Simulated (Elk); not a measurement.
**LiF (Griceite) under changes of volume**

One of the cells (8.333 Å³/atom); the others are scaled copies at fixed shape and fractional positions:

```xyz
2
Lattice="0.0000 2.0273 2.0273 2.0273 0.0000 2.0273 2.0273 2.0273 0.0000" Properties=species:S:1:pos:R:3 pbc="T T T"
F     2.0273    2.0273    2.0273
Li    0.0000    0.0000    0.0000
```

```yaml
Program: Elk 11.2.3 (patched build)
Functional: PBEsol
Potentials_or_basis: APW+lo converged
rgkmax: 10
k_mesh: 11 × 11 × 11
Occupations: fermi-dirac, width 0.05 eV
Spin: no spin polarisation
```

```csv
volume (Å³/atom),energy over the lowest point (meV/atom),gap on the mesh (eV)
7.679,3.78,9.46
7.842,1.04,9.26
8.006,0.00,9.08
8.333,?,?
8.496,5.47,8.56
8.659,9.70,8.41
```

What does the run at 8.333 Å³/atom give?

Energy over the lowest point 2.37 meV/atom; gap on the mesh 8.73 eV.

Worked out: A Birch-Murnaghan fit of order 3 (a polynomial in V^(-2/3)) to the other rows has its minimum at 8.03 Å³/atom with B0 = V·E''(V) = 72 GPa and B' = 4.1. It gives 2.36 meV/atom at 8.333 Å³/atom, against the run's 2.37. A straight line through the other rows of the gap, of slope -8.73 eV per unit of ln V (its deformation potential), gives 8.74 eV, against the run's 8.73.

Energies are extrapolated to zero smearing.

Caveats: an odd mesh through Γ misses points on the zone boundary, where band edges often lie.

Run times: 6 timed runs behind this (PBEsol equation of state; inputs of 2 atoms) took 13 to 15 s of wall time each (median 14 s), on 4 threads of Intel Xeon 6975P-C (Granite Rapids). Launch command: `OMP_NUM_THREADS=4 elk`. The hosts were shared with other jobs, which can slow a run.
